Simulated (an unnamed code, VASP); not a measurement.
NiO2: VASP beside the unnamed code

INCAR

```
SYSTEM = NiO2
PREC = Accurate
ENCUT = 520
EDIFF = 1E-6
ISMEAR = 0
SIGMA = 0.05
LREAL = .False.
LASPH = .True.
NELM = 150
ALGO = Fast
ISIF = 2
LWAVE = .False.
LCHARG = .False.
ISPIN = 2
MAGMOM = 1.78 0.14 0.14
LORBIT = 11
LMAXMIX = 4
LDAU = .True.
LDAUTYPE = 1
LDAUL = 2 -1
LDAUU = 8 0
LDAUJ = 0.9 0
LDAUPRINT = 1
GGA = CA
NBANDS = 22
```

Contents of KPOINTS:

```
regular mesh
0
Gamma
  8 8 4
  0 0 0
```

File POSCAR:

```
NiO2
1.0
    2.4376995600     -1.4070497400      0.0000000000
    2.4376995600      1.4070497400      0.0000000000
   -1.6073197100      0.0000000000      4.5253091800
Ni O
1 2
Direct
    0.0000000000      0.0000000000      0.0000000000
    0.7380000000      0.7380000000      0.2310000000
    0.2620000000      0.2620000000      0.7690000000
```

Input for the unnamed code:

```yaml
crystal:
  lattice:
    - [2.43769956, -1.40704974, 0.0]
    - [2.43769956, 1.40704974, 0.0]
    - [-1.60731971, 0.0, 4.52530918]
  atoms:
    - { symbol: Ni, position: [0.0, 0.0, 0.0], spin: 4.0 }
    - { symbol: O, position: [0.738, 0.738, 0.231] }
    - { symbol: O, position: [0.262, 0.262, 0.769] }
basis:
  ecutwfc: 420
  ecutrho_ratio: 4
kpoints:
  mp_grid: { grid: [8, 8, 4] }
hamiltonian:
  xc: lda
  hubbard:
    sites:
      - { site: 0, l: d, u: 8.0, j: 0.9, starting_ns: [{ spin: up, occupation_matrix: s0up }, { spin: down, occupation_matrix: s0down }] }
    occupation_matrices:
      s0up:
        matrix:
          - [0.97, 0.0, 0.0, 0.0, 0.0]
          - [0.0, 0.97, 0.0, 0.0, 0.0]
          - [0.0, 0.0, 0.97, 0.0, 0.0]
          - [0.0, 0.0, 0.0, 0.97, 0.0]
          - [0.0, 0.0, 0.0, 0.0, 0.97]
      s0down:
        matrix:
          - [0.02, 0.0, 0.0, 0.0, 0.0]
          - [0.0, 0.02, 0.0, 0.0, 0.0]
          - [0.0, 0.0, 0.02, 0.0, 0.0]
          - [0.0, 0.0, 0.0, 0.97, 0.0]
          - [0.0, 0.0, 0.0, 0.0, 0.02]
    ns_hold: until_converged
scf:
  occupations: { method: gaussian, width: 0.05 }
  lower_state_search: "off"
  max_iter: 150
output:
  forces: true
  stress: true
  eigenvalues: true
  populations: true
  hubbard: { sites: [{ site: 0, l: d }] }
magnetization:
  spin_polarized: true
```

Alike in both runs: task single point; functional LDA; k mesh 8 × 8 × 4; occupations gaussian, width 0.05 eV; collinear spin; Hubbard terms Ni d U = 8.0 eV, J = 0.9 eV.

|  | VASP | unnamed code |
| --- | --- | --- |
| version | VASP 6.6.1 | unnamed code |
| potentials or method | VASP PAW LDA potentials, release 64 (Ni, O) | scalar-relativistic, plane waves, PAW |
| plane-wave cutoff (eV) | 520 | 420 |
| valence electrons in the cell | 22 | 30 |

```tsv
	VASP	unnamed code	unnamed code less VASP
gap on the k mesh at the Fermi level (eV)	none	none	-
pressure (GPa)	-23.7	-3.0	+20.72
largest component of the traceless stress (GPa)	3.08	6.42	+3.333
rms of the force components (eV/Å)	1.080	0.287	-0.7926
net moment per atom (μB)	0.00	0.67	+0.666
size of the moment on the site where the two differ most (μB)	0.87	1.62	+0.751
```

The net moments differ so much that the two runs ended in different magnetic states, which moves the other rows too. Site moments also hang on the region over which each program counts them. The programs project onto different local orbitals, so the same U acts differently. Atom by atom the forces differ by 0.799 eV/Å (rms over components). A gap of «none» marks a metal or a gap that the smearing closes. The two sets of potentials don't hold the same shells in valence. The unnamed code warned: «filled_band_counts_differ_across_k_points».

Caveats: forces of over 1 eV/Å show positions far from the minimum, so gaps and moduli don't describe the material at rest. The state reached can hang on the start; a lower one may exist.

Cost of the runs:

- unnamed code: 16 s of wall time on 2 threads of an Arm Neoverse V2, started by `dft run input.yaml --threads 2 --pin off --max-ram 3072MiB --backend cpu --events-out ev --progress --plain --runs-dir out`.

Each run was timed once on a host shared with other jobs, which can slow it. A run may also have computed things that aren't shown. The unnamed code was a development build.
